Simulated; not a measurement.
Start of a relaxation, 1 cyclopentadiene a cell, flat, over a hollow Se-Se-Se site (PtSe₂, P-3m1 (No. 164), (0 0 1) face):

```yaml
crystal:
  lattice:
    - [7.54340, 0.00000, 0.00000]
    - [-3.77170, 6.53278, 0.00000]
    - [0.00000, 0.00000, 22.39771]
  atoms:
    - { symbol: Se, position: [0.33333, 0.16667, 0.35718] }
    - { symbol: Se, position: [0.33333, 0.66667, 0.35718] }
    - { symbol: Se, position: [0.83333, 0.16667, 0.35718] }
    - { symbol: Se, position: [0.83333, 0.66667, 0.35718] }
    - { symbol: Pt, position: [0.00000, 0.00000, 0.41467] }
    - { symbol: Pt, position: [0.00000, 0.50000, 0.41467] }
    - { symbol: Pt, position: [0.50000, 0.00000, 0.41467] }
    - { symbol: Pt, position: [0.50000, 0.50000, 0.41467] }
    - { symbol: Se, position: [0.16667, 0.33333, 0.47215] }
    - { symbol: Se, position: [0.16667, 0.83333, 0.47215] }
    - { symbol: Se, position: [0.66667, 0.33333, 0.47215] }
    - { symbol: Se, position: [0.66667, 0.83333, 0.47215] }
    - { symbol: C, position: [0.87575, 0.76197, 0.57968] }
    - { symbol: C, position: [0.09845, 0.91785, 0.57968] }
    - { symbol: C, position: [0.12472, 0.10482, 0.57968] }
    - { symbol: C, position: [0.92577, 0.09078, 0.57968] }
    - { symbol: C, position: [0.78190, 0.89552, 0.57968] }
    - { symbol: H, position: [0.83333, 0.66667, 0.62069] }
    - { symbol: H, position: [0.83333, 0.66667, 0.53868] }
    - { symbol: H, position: [0.22199, 0.88408, 0.57968] }
    - { symbol: H, position: [0.27141, 0.24472, 0.57968] }
    - { symbol: H, position: [0.89817, 0.21839, 0.57968] }
    - { symbol: H, position: [0.61931, 0.84157, 0.57968] }
```

Method: DFT PBE+D3(BJ), scalar-relativistic, plane waves, PAW. Cutoff 420 eV; k points 3×3×1 on the computed 23-atom cell (Γ-centred); Gaussian smearing, width 0.10 eV; no spin polarisation. A dipole correction removes the field between periodic images along c.

Atoms 1, 2, 3, 4 (counted from 1) are held. The cell is fixed. Force threshold 0.04 eV/Å.

```tsv
step	E − E_final (eV)	largest force (eV/Å)
1	1.236	2.002
2	0.657	0.734
3	0.310	0.290
4	0.143	0.150
5	0.054	0.122
6	0.016	0.127
7	0.004	0.057
8	0.003	0.040
9	0.001	0.092
10	0.000	0.082
11	0.000	0.032
12	0.000	0.032
```

Q: What is the final structure?

A:
```yaml
crystal:
  lattice:
    - [7.54340, 0.00000, 0.00000]
    - [-3.77170, 6.53278, 0.00000]
    - [0.00000, 0.00000, 22.39771]
  atoms:
    - { symbol: Se, position: [0.33333, 0.16667, 0.35718] }
    - { symbol: Se, position: [0.33333, 0.66667, 0.35718] }
    - { symbol: Se, position: [0.83333, 0.16667, 0.35718] }
    - { symbol: Se, position: [0.83333, 0.66667, 0.35718] }
    - { symbol: Pt, position: [0.00014, 0.00030, 0.41493] }
    - { symbol: Pt, position: [0.00020, 0.50024, 0.41457] }
    - { symbol: Pt, position: [0.49999, 0.00000, 0.41469] }
    - { symbol: Pt, position: [0.50000, 0.50019, 0.41453] }
    - { symbol: Se, position: [0.16721, 0.33454, 0.47198] }
    - { symbol: Se, position: [0.16666, 0.83272, 0.47203] }
    - { symbol: Se, position: [0.66693, 0.33389, 0.47232] }
    - { symbol: Se, position: [0.66593, 0.83254, 0.47196] }
    - { symbol: C, position: [0.87834, 0.77097, 0.62469] }
    - { symbol: C, position: [0.10431, 0.91666, 0.62056] }
    - { symbol: C, position: [0.13764, 0.11003, 0.61537] }
    - { symbol: C, position: [0.94123, 0.10470, 0.61567] }
    - { symbol: C, position: [0.78780, 0.90804, 0.62108] }
    - { symbol: H, position: [0.83639, 0.68213, 0.66665] }
    - { symbol: H, position: [0.82261, 0.65591, 0.58851] }
    - { symbol: H, position: [0.21956, 0.87044, 0.62164] }
    - { symbol: H, position: [0.28608, 0.24862, 0.61126] }
    - { symbol: H, position: [0.92324, 0.23867, 0.61167] }
    - { symbol: H, position: [0.62460, 0.85412, 0.62251] }
```

The end is the local minimum or symmetric point that this start leads to.

Spin–orbit coupling is left out, which can shift energies with elements as heavy as these.

Cost: 1 run of about 21 core-minutes, on Intel Xeon Platinum 8259CL (Skylake/Cascade Lake) (shared hosts).